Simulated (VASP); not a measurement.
Runs of VASP 6.6.1 on YSb. Symmetry: Fm-3m, No. 225, cubic system. Conventional cell: a = 6.190 Å, b = 6.190 Å, c = 6.190 Å, α = 90.00°, β = 90.00°, γ = 90.00°. Around Sb (site symmetry m-3m) lie 6 Y at 3.10 Å. Around Y (site symmetry m-3m) lie 6 Sb at 3.10 Å. 

| task | potentials or basis | cell | cutoff (eV) | smearing | gap on the mesh (eV) | pressure (GPa) | relaxed volume (Å³/atom) |
| --- | --- | --- | --- | --- | --- | --- | --- |
| relaxation of cell and atoms | VASP PAW PBE potentials, release 64 (Sb_d_GW, Y_sv_GW) | relaxed | 680 | fermi-dirac 0.05 eV | none | 0.0 | 29.82 |
| single point | VASP PAW PBE potentials, release 64 (Sb, Y_sv) | as given | 520 | gaussian 0.023 eV | none | 0.5 | - |
| single point | VASP PAW PBE potentials, release 64 (Sb, Y_sv) | as given | 520 | gaussian 0.029 eV | none | 0.5 | - |
| relaxation of cell and atoms | VASP PAW PBE potentials, release 64 (Sb, Y_sv) | relaxed | 580 | fermi-dirac 0.05 eV | none | 0.0 | 29.89 |
| relaxation of cell and atoms | VASP PAW PBE potentials, release 64 (Sb, Y_sv) | relaxed | 600 | fermi-dirac 0.05 eV | none | 0.0 | (a) |
| relaxation of cell and atoms | VASP PAW PBE potentials, release 64 (Sb_d_GW, Y_sv_GW) | relaxed | 630 | fermi-dirac 0.05 eV | none | 0.0 | 29.84 |

Alike in all rows: level PBE; no spin polarisation; k mesh 8 × 8 × 8.

Question: Estimate the missing entries.

Answer: (a) 29.87.

A k mesh can miss the band edges, and the runs leave out spin-orbit coupling on Sb, Y.

A gap of «none» marks a metal or a gap under the smearing width.

The runs don't all hold the same shells in valence.

Wall-clock times with 2 atoms in the input: PBE single point (2 runs), 25 to 41 s each; PBE cell relaxation (4 runs), 46 s to 4.7 min each. They ran on one MPI rank of AMD EPYC 9R45 (Zen 5). Launch command: `mpirun -np 1 vasp_std > vasp.out`. Each time covers all that its run computed. The hosts were shared, so the times are rough.
